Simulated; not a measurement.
MnPt3, 4 atoms in the cell. The structure is cubic, space group Pm-3m (No. 221). The conventional cell has a = 3.900 Å, b = 3.900 Å, c = 3.900 Å, α = 90.00°, β = 90.00°, γ = 90.00°. Pt (site symmetry 4/mmm) is surrounded by 8 Pt at 2.76 Å and 4 Mn at 2.76 Å. Mn (site symmetry m-3m) is surrounded by 12 Pt at 2.76 Å. 

- Program: an electronic-structure code
- Task: relaxation of cell and atoms
- Functional: PBEsol
- Potentials or basis: all-electron LAPW, scalar-relativistic
- Basis error allowed: 0.002 eV/atom
- k mesh: 7 × 7 × 7
- Occupations: fermi-dirac, width 0.05 eV
- Spin: collinear spin, ferromagnetic start
- Starting moments: [0.0, 0.0, 0.0, 4.0] μB

Potentials or basis: all-electron LAPW, scalar-relativistic.

The run is started by

```console
$ dft run input.yaml --threads 4 --pin off --max-ram 12288MiB --backend cpu --events-out ev --progress --plain --runs-dir out
```

Hardware: 4 threads of Arm Neoverse V2, with other jobs on the host.

**Question.** How long does it take, and how much memory?

**Answer.** Run time: 67 s on 4 threads of Arm Neoverse V2, on a shared host, peak memory 0.83 GiB. Counts: scf iterations 42, plane waves 619, k points 20, bands 87, ion steps 5.
